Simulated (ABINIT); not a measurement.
The system is CdO2.

```
Cd O
1.0
     3.47623    0.00000    0.00000
    -1.73811    3.01050    0.00000
     0.00000    0.00000    4.14808
Cd O
1 2
Direct
  0.00000 0.00000 0.00000
  0.33333 0.66667 0.24422
  0.66667 0.33333 0.75578
```

The cell comes from a database or a generator and needn't be the stable form of this composition.

| Property | Result |
| --- | --- |
| Program | ABINIT 10.8.3 (patched build) |
| Task | single point |
| Functional | PBE |
| Potentials or basis | JTH PAW PBE v2.0 |
| Cutoff | 626 eV |
| k mesh | 9 × 9 × 7 |
| Occupations | fermi-dirac, width 0.05 eV |
| Spin | no spin polarisation |

On this cell: pressure -5.7 GPa; largest force 0.101 eV/Å; band gap on the k mesh none (metal or under the smearing width).

The same run follows on a disturbed copy (atoms moved at random, drawn with an rms of 0.05 Å):

```
Cd O
1.0
     3.47623    0.00000    0.00000
    -1.73811    3.01050    0.00000
     0.00000    0.00000    4.14808
Cd O
1 2
Direct
  0.99450 0.00472 0.99246
  0.34136 0.66529 0.24291
  0.68025 0.34163 0.74211
```

Q: What changes?

A: The energy (extrapolated to zero smearing) moves by +7.4 meV/atom; pressure -6.4 GPa; largest force 0.519 eV/Å; band gap on the k mesh none (metal or under the smearing width).

Forces on the atoms (eV/Å):
```
Cd   0.518 -0.035  0.002
O   -0.258  0.003 -0.186
O   -0.260  0.032  0.184
```

Stress tensor (GPa, compression positive):
```
-6.21  0.01  0.02
 0.01 -6.51 -0.01
 0.02 -0.01 -6.61
```

Time and hardware: of two timed runs behind this (PBE single point; inputs of 3 atoms), the shorter took 2.2 min of wall time and the longer 9 min, on one thread of Arm Neoverse V2. Launch command: `abinit run.abi > log 2>&1`. The hosts were shared with other jobs.
